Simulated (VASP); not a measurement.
Crystal: MgAl2C2.

```
Al Mg C
1.0
     3.37700    0.00000    0.00000
    -1.68850    2.92457    0.00000
     0.00000    0.00000    5.81700
Al Mg C
2 1 2
Direct
  0.66667 0.33333 0.62270
  0.33333 0.66667 0.37730
  0.00000 0.00000 0.00000
  0.66667 0.33333 0.26540
  0.33333 0.66667 0.73460
```

- Program: VASP 6.6.1
- Task: relaxation of cell and atoms
- Functional: PBEsol
- Dispersion: D4
- Potentials or basis: VASP PAW PBE potentials, release 64 (Al, Mg, C)
- Cutoff: 600 eV
- k mesh: 7 × 7 × 4
- Occupations: fermi-dirac, width 0.05 eV
- Spin: no spin polarisation

At the start: pressure -1.4 GPa; volume 11.49 Å³/atom.

Problem. Where does the relaxation end?

Solution. Over 8 steps the energy falls by 100.2 meV/atom and the volume is 11.22 Å³/atom (-2.4 %); space group P-3m1 (No. 164, to 0.05 Å).

Step by step:
```
step  energy change (eV)  largest force (eV/Å)  pressure (GPa)  volume (Å³)
   1              0.0000                3.0601           -1.43        57.45
   2             -0.4923                0.2409           -0.66        56.60
   3             -0.4927                0.2724           -0.59        56.58
   4             -0.4991                0.1411            0.04        56.23
   5             -0.5003                0.0565            0.48        56.00
   6             -0.5008                0.0370           -0.44        56.23
   7             -0.5010                0.0063           -0.13        56.15
   8             -0.5010                0.0006           -0.02        56.09
```

Final structure:
```
Al Mg C
1.0
     3.36240    0.00000    0.00000
    -1.68120    2.91193    0.00000
     0.00000    0.00000    5.72907
Al Mg C
2 1 2
Direct
  0.66667 0.33333 0.65040
  0.33333 0.66667 0.34960
  0.00000 0.00000 0.00000
  0.66667 0.33333 0.26793
  0.33333 0.66667 0.73207
```

Caveat: the PAW data sets were made with another functional, which shifts forces and pressure a little.

Cost: the PBEsol+D4 cell relaxation behind this (5 atoms in its input) took 71 s on one MPI rank of Intel Xeon Platinum 8488C (Sapphire Rapids). Command: `mpirun -np 1 vasp_std > vasp.out`. The host was shared with other jobs, which can slow a run.
